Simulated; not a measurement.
Property card for CsCl

Computed with DFT LDA, scalar-relativistic, plane waves, PAW.

Cutoff 420 eV; k points 6×6×6 on the computed 2-atom cell (Γ-centred); Gaussian smearing, width 0.02 eV; no spin polarisation.

The structure is relaxed at this level of theory with its symmetry kept. This rock-salt form isn't the usual stable structure of the compound.

```yaml
crystal:
  lattice:
    - [0.00000, 3.36840, 3.36840]
    - [3.36840, 0.00000, 3.36840]
    - [3.36840, 3.36840, 0.00000]
  atoms:
    - { symbol: Cs, position: [0.00000, 0.00000, 0.00000] }
    - { symbol: Cl, position: [0.50000, 0.50000, 0.50000] }
```

```
Space group                                                                                                                                 : Fm-3m (No. 225)
Volume per atom                                                                                                                             : 38.22 Å³
Formation energy from the elements' standard states (uncorrected)                                                                           : -2.146 eV/atom
Kohn–Sham band gap                                                                                                                          : 4.73 eV, indirect from X to Γ
Löwdin character of the top 1 eV of the valence band                                                                                        : Cl 3p 93 %
Electron masses at the edge by Cartesian direction of the standard setting (m_e; degenerate bands sorted by energy; no spin-orbit coupling) : x: 0.38; y: 0.38; z: 0.38
Hole masses at the edge by Cartesian direction of the standard setting (m_e; degenerate bands sorted by energy; no spin-orbit coupling)     : x: 0.56; y: 8.1; z: 8.1
Bulk modulus                                                                                                                                : 19.4 GPa
Its pressure derivative                                                                                                                     : 5.3
Bader charges (e)                                                                                                                           : Cs (1 in the cell) 0.81, Cl (1 in the cell) -0.81
```

Spin-orbit coupling is left out, which matters for the bands of heavy elements.

Cost: 8 runs of about 0.44 core-minutes in all, on Arm Neoverse V1 (shared hosts).